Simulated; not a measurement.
# TiAl3 (I4/mmm), ideal shear of a crystal plane

These are results of DFT PBE, scalar-relativistic, plane waves, PAW, not measurements. Cutoff 420 eV, Γ-centred 12×12×3 k-points, Gaussian smearing of 0.15 eV. No spin polarisation. Energies are free energies at this smearing, counted from the undisturbed cell; pressure is positive in compression.

Zero of the scan (relaxed at this level):

```
CELL_PARAMETERS angstrom
-3.84535 0.00000 0.00000
0.00000 -3.84535 0.00000
0.00000 0.00000 17.24562
ATOMIC_POSITIONS crystal
Ti 0.00000 0.00000 0.43750
Ti 0.50000 0.50000 0.18750
Ti 0.00000 0.00000 0.93750
Ti 0.50000 0.50000 0.68750
Al 0.50000 0.50000 0.43750
Al 0.00000 0.00000 0.18750
Al 0.50000 0.50000 0.93750
Al 0.00000 0.00000 0.68750
Al 0.50000 0.00000 0.31250
Al 0.00000 0.50000 0.06250
Al 0.50000 0.00000 0.81250
Al 0.00000 0.50000 0.56250
Al 0.00000 0.50000 0.31250
Al 0.50000 0.00000 0.06250
Al 0.00000 0.50000 0.81250
Al 0.50000 0.00000 0.56250
```

The cut lies on the cell's a–b face, a (0 0 1) plane (indices in the standard cell, whose axes needn't be the Cartesian ones shown) of area 14.79 Å², between layers 2.16 Å apart. Vector c is tilted by f times 1·a − 1·b (length 5.438 Å) with the atoms' Cartesian places fixed: one unrelaxed fault a cell. The traction is dγ/du, the slope of γ against the slip u in Å. Some rows repeat others by symmetry and weren't run.

```csv
f,γ (mJ/m²),traction (GPa)
0.0000,0,0.0
0.0833,355,14.6
0.1667,1140,17.0
0.2500,1589,0.6
0.3333,1203,-15.3
0.5000,134,0.0
0.6667,1203,15.3
0.8333,1140,-17.0
```

Task: Read off the first barrier and the stress needed to climb it, and compare with Frenkel's sinusoid.

Result: The first sampled maximum lies at f = 0.250, a slip of 1.36 Å, with γ ≈ 1589 mJ/m², which stands in for the unstable fault energy γ_us, and the steepest sampled slope before it is 17.0 GPa. A sinusoid γ = γ_us sin²(πu/λ) with its maximum there has λ = 2.72 Å and a largest slope πγ_us/λ = 18.4 GPa (1 mJ/m² per Å = 0.01 GPa).

Task: Is there a metastable fault on this line?

Result: The samples dip to a local minimum of 134 mJ/m² at f = 0.500. If it survives relaxation and slip across the line, it is a planar fault that lets a dislocation split into partials, more widely the lower its energy (an antiphase boundary, where the slip puts unlike atoms in each other's places).

The cut is rigid; relaxing the faces lowers these energies and usually the stresses.

In a metal these slopes depend on the k mesh and the smearing.

Cost: 6 runs of about 15 core-minutes in all, on Intel Xeon Platinum 8259CL (Skylake/Cascade Lake) (shared hosts).